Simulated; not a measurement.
A first try at relaxations under a series of pressures of TlIO3, space group Pm-3m, using the DFT code, driven from Python.

The script reads `tlio3.cif`:
```cif
data_TlIO3
_cell_length_a 4.249667
_cell_length_b 4.249667
_cell_length_c 4.249667
_cell_angle_alpha 90.00000
_cell_angle_beta 90.00000
_cell_angle_gamma 90.00000
_symmetry_space_group_name_H-M 'P 1'
_symmetry_Int_Tables_number 1
loop_
_symmetry_equiv_pos_as_xyz
'x, y, z'
loop_
_atom_site_label
_atom_site_type_symbol
_atom_site_fract_x
_atom_site_fract_y
_atom_site_fract_z
Tl1 Tl    0.000000    0.000000    0.000000
I2 I    0.500000    0.500000    0.500000
O3 O    0.500000    0.000000    0.500000
O4 O    0.500000    0.500000    0.000000
O5 O    0.000000    0.500000    0.500000
```

`compress.py`:
```python
# -*- coding: utf-8 -*-
"""Volume and enthalpy of TlIO3 against pressure."""

import dft as az
from ase.io import read
import numpy as np
import pandas as pd

def edges_and_angles(cell):
    cell = np.asarray(cell)
    a, b, c = np.linalg.norm(cell, axis=1)
    cosines = cell[1] @ cell[2] / (b * c), cell[0] @ cell[2] / (a * c), cell[0] @ cell[1] / (a * b)
    return (a, b, c, *np.degrees(np.arccos(cosines)))

atoms = read("tlio3.cif")
crystal = az.Crystal.from_ase(atoms)

calc = (
    crystal.calculation()
    .occupations("fixed")
    .functional(az.Functional.PBESOL)
    .kpoints(mesh=(4, 4, 4), center="gamma")
)

# H = F + PV, with 1 GPa A^3 = 1/160.21766 eV
rows = []
for pressure in [0, 5, 10, 20]:
    done = calc.relax(cell=True, pressure=pressure, force_tolerance=0.03).run(threads=1)
    cell = done.lattice.cell_ang
    n_atoms = len(done.lattice.sites)
    volume = abs(np.linalg.det(cell)) / n_atoms
    enthalpy = done.report["free_energy_ev"] / n_atoms + pressure * volume / 160.21766
    rows.append((pressure, volume, enthalpy, *edges_and_angles(cell)))
    print(f"{pressure} GPa done: {volume:.4f} A^3/atom")

table = pd.DataFrame(rows, columns=["P_GPa", "V_A3_atom", "H_eV_atom", "a", "b", "c", "alpha", "beta", "gamma"])
print(table.round(4).to_string(index=False))
p, v = np.array([row[0] for row in rows], float), np.array([row[1] for row in rows])
print("mean bulk modulus between rows (GPa):", np.round(-np.diff(p) / np.diff(np.log(v)), 1))
```

Output of `python compress.py`:
```text
DeckWarning: basis.ecutwfc = 420 eV, auto-derived from the records' recommended cutoffs: set by Tl (normal level)
RunWarning: iter 1: σ=0 fill of 24 bands saw a band overlap (occupied 9.4573 eV > unoccupied 8.7663 eV) — on an unconverged iterate often a transient of an unconverged empty band; one that stands at [...]
RunWarning: a fill by count may have filled part of one level: at k-index 9 the highest filled band, 9.380437 eV, and the lowest empty band, 9.380437 eV, stand 0.000e0 eV apart, within the solve's [...]
RunWarning: the bands overlap at the fill by count (24 filled at each k-point of a channel): the highest filled level, 9.947777 eV at k-index 5, stands 0.5673 eV over the lowest empty one, 9.380437 [...]
0 GPa done: 14.8569 A^3/atom
5 GPa done: 14.3274 A^3/atom
10 GPa done: 13.8947 A^3/atom
20 GPa done: 13.2085 A^3/atom
 P_GPa  V_A3_atom  H_eV_atom      a      b      c  alpha  beta  gamma
     0    14.8569 -4080.9038 4.2037 4.2037 4.2037   90.0  90.0   90.0
     5    14.3274 -4080.4487 4.1532 4.1532 4.1532   90.0  90.0   90.0
    10    13.8947 -4080.0087 4.1109 4.1109 4.1109   90.0  90.0   90.0
    20    13.2085 -4079.1638 4.0421 4.0421 4.0421   90.0  90.0   90.0
mean bulk modulus between rows (GPa): [137.8 163.1 197.4]
```
(Warnings from the package without file and line, shortened, repeats left out.)

No error stopped it. What is wrong with the input all the same?

The fault: fixed occupations, though the bands overlap at this level of theory. The correction:

```diff
--- before
+++ after
@@ -19,3 +19,3 @@
     crystal.calculation()
-    .occupations("fixed")
+    .occupations("fermi_dirac", width=0.1)
     .functional(az.Functional.PBESOL)
```

The mended script runs so:

```console
$ python compress.py
DeckWarning: basis.ecutwfc = 420 eV, auto-derived from the records' recommended cutoffs: set by Tl (normal level)
0 GPa done: 14.8548 A^3/atom
5 GPa done: 14.3227 A^3/atom
10 GPa done: 13.8880 A^3/atom
20 GPa done: 13.1983 A^3/atom
 P_GPa  V_A3_atom  H_eV_atom      a      b      c  alpha  beta  gamma
     0    14.8548 -4080.9137 4.2035 4.2035 4.2035   90.0  90.0   90.0
     5    14.3227 -4080.4587 4.1527 4.1527 4.1527   90.0  90.0   90.0
    10    13.8880 -4080.0187 4.1103 4.1103 4.1103   90.0  90.0   90.0
    20    13.1983 -4079.1745 4.0411 4.0411 4.0411   90.0  90.0   90.0
mean bulk modulus between rows (GPa): [137.1 162.2 196.3]
```
(Warnings from the package without file and line.)

Reading the output:
- Absolute energies stand on the zero of these potentials, so only differences at equal settings mean something.
- At a fixed pressure a relaxation lowers the enthalpy F + PV, while F alone can rise.
- The mesh is modest for a metal, so energies can be off by several to tens of meV an atom and pressures by half a GPa or more; differences at equal mesh fare better.
- Spin-orbit coupling, which matters for elements this heavy, is left out.
- The structure comes from a database of computed cells and needn't be a stable or known phase.
- Symmetry holds the cell in this phase, whether or not it is the stable one at each pressure.
- Wall time of the script: 71 s on 1 thread of Arm Neoverse N1 (shared host), peak memory 0.51 GiB.
